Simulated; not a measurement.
# NbTe2 (P-3m1): equation of state

Aim: energy against volume of NbTe2 in PBEsol, for its equilibrium volume and stiffness.

Program: an electronic-structure code. These are calculated values, not measurements. Logs are shortened: lines on timing, memory, paths and dates and some standing lists are left out, and cuts for length are marked.

### Step 1. The structure

The structure is trigonal, space group P-3m1 (No. 164). The conventional cell has a = 3.720 Å, b = 3.720 Å, c = 7.148 Å, α = 90.00°, β = 90.00°, γ = 120.00°. Te (site symmetry 3m) is surrounded by 3 Nb at 2.81 Å. Nb (site symmetry -3m) has 6 Te at 2.81 Å as nearest neighbours.

Measurements of this composition are mostly on another form, of space group No. 12.

### Step 2. Equation of state, PBEsol

Potentials or basis: all-electron LAPW, scalar-relativistic.

This step only gathers the single runs of the series.

Results:

| Property | Result |
| --- | --- |
| Equilibrium volume | 27.27 Å³/atom |
| Bulk modulus at fixed shape and positions | 84 GPa |
| Pressure derivative of the bulk modulus | 4.4 |

Energy against volume, from the lowest point:
| volume (Å³/atom) | energy (meV/atom) |
| --- | --- |
| 26.849 | 1.57 |
| 27.421 | 0.00 |
| 27.992 | 4.53 |
| 28.563 | 14.50 |
| 29.134 | 29.32 |
| 29.706 | 48.51 |
| 30.277 | 71.56 |

Caveat: the cell was scaled at fixed shape and fractional positions, which overstates the stiffness of a crystal with free parameters, most of all of layers and chains; this functional lacks dispersion, which binds the layers, so the pressure and a relaxed spacing across them are unreliable.

Timing: the PBEsol equation of state behind this (3 atoms in its input) needed 81 s (wall time) on 2 threads of Arm Neoverse V2. The host was shared, and the program was a development build.
